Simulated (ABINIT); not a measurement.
# InTe in ABINIT: the effect of functional

Crystal: InTe.

```
CELL_PARAMETERS angstrom
0.00000 3.08000 3.08000
3.08000 0.00000 3.08000
3.08000 3.08000 0.00000
ATOMIC_POSITIONS crystal
Te 0.50000 0.50000 0.50000
In 0.00000 0.00000 0.00000
```

Alike in all runs:

```yaml
Program: ABINIT 10.8.3 (patched build)
Task: single point
Potentials_or_basis: JTH PAW PBE v2.0
Cutoff: 707 eV
k_mesh: 8 × 8 × 8
Occupations: fermi-dirac, width 0.05 eV
Spin: no spin polarisation
```

```tsv
functional	pressure (GPa)
LDA	-1.6
PBEsol	-0.2
RPBE	4.3
BLYP	?
AM05	0.1
revPBE	3.9
PW91	2.7
WC	0.0
```

Question: What does the run with functional BLYP give?

Answer: Pressure 6.8 GPa.

Caveats: the PAW data sets were made with another functional, which shifts forces and pressure a little.

Runs at the PBE level aren't shown here.

Timing: 8 timed runs behind this (inputs of 2 atoms) took 22 to 33 s of wall time each (median 26 s), on one thread of Intel Xeon 6975P-C (Granite Rapids). The hosts were shared with other jobs.
